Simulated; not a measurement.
**TaNO: field gradients at two levels of theory**

Cell: a structure deposited in the COD whose atoms were relaxed with PBE, the cell held.

Space group P2_1/c (No. 14); a = 4.9900, b = 5.0500, c = 5.2000 Å, β = 99.80°.

```
site  Wyckoff  site symmetry       x       y       z
  Ta       4e              1  0.2938  0.0456  0.2159
   N       4e              1  0.4428  0.7559  0.4798
   O       4e              1  0.0621  0.3258  0.3467
```

One atom of each set is listed.

First run. The numbers come from a DFT calculation (PBE, plane waves and PAW, scalar-relativistic, 420 eV cutoff, Γ-centred 6×6×6 k-points, Fermi–Dirac smearing 0.02 eV).

```json
{"site": "Ta", "V_zz (10²¹ V/m²)": "-13.25", "η": "0.80"}
{"site": "N", "V_zz (10²¹ V/m²)": "1.12", "η": "0.48"}
{"site": "O", "V_zz (10²¹ V/m²)": "-2.94", "η": "0.87"}
```

Second run. The same atoms and settings, except that the functional is LDA.

Task: What does the second run give?

Result: 

```csv
site,V_zz,η,change of V_zz
Ta,-13.45,0.76,-0.20
N,1.18,0.50,+0.06
O,-2.70,0.87,+0.24
```

The largest change of V_zz is on O, from -2.94 to -2.70. In per cent, |V_zz| changes by +1 on Ta, +5 on N, -8 on O (all sites that start above 0.5).

Without spin–orbit coupling the gradients at and beside Ta can be off by some per cent, at some sites by more.
For the first run: With these PAW files V_zz is typically within 2 to 3 % of all-electron values, but misses above 10 % occur on Ta.
For the second run: At this cell the LDA pressure is -12 GPa, so with LDA the cell would shrink if it were relaxed.

Of two timed runs behind this (inputs of 12 atoms), the shorter took 16 s of wall time and the longer 47 s, on 4 threads of Arm Neoverse V1 or Intel Xeon Platinum 8259CL (Skylake/Cascade Lake). Launch command: `dft run input.yaml --threads 4 --pin off --max-ram 8192MiB --backend cpu --events-out ev --progress --plain --runs-dir out`. The hosts were shared, and the program was a development build.
